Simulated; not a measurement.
## Tm: single point with PBE

The system is Tm.

```xyz
1
Lattice="0.0000 2.4680 2.4680 2.4680 0.0000 2.4680 2.4680 2.4680 0.0000" Properties=species:S:1:pos:R:3 pbc="T T T"
Tm    0.0000    0.0000    0.0000
```

This isn't the form of Tm at room conditions, which is hcp.

| Item | Value |
| --- | --- |
| Program | unnamed code |
| Task | single point |
| Functional | PBE |
| Potentials or basis | built-in PAW |
| Cutoff | 420 eV (not typed: the program's choice for these potentials) |
| k mesh | 8 × 8 × 8 |
| Occupations | fermi-dirac, width 0.05 eV |
| Spin | collinear spin, ferromagnetic start |
| Starting moments | [1.5] μB |
| Fixed moment | 1.5 μB |

```yaml
Pressure: 3.8 GPa
Net_moment: 1.50 μB per cell
Absolute_moment: 1.50 μB per cell
Site_moments: Tm +1.43 μB
```

Wall time 1.7 s on 2 threads of Arm Neoverse V2, with other jobs on the host, peak memory 0.28 GiB.

Caveat: the magnetic or orbital state may not be the lowest; the total moment is fixed, so each spin has its own Fermi level; the thresholds are loose for stress. The state reached can hang on the start; a lower one may exist.
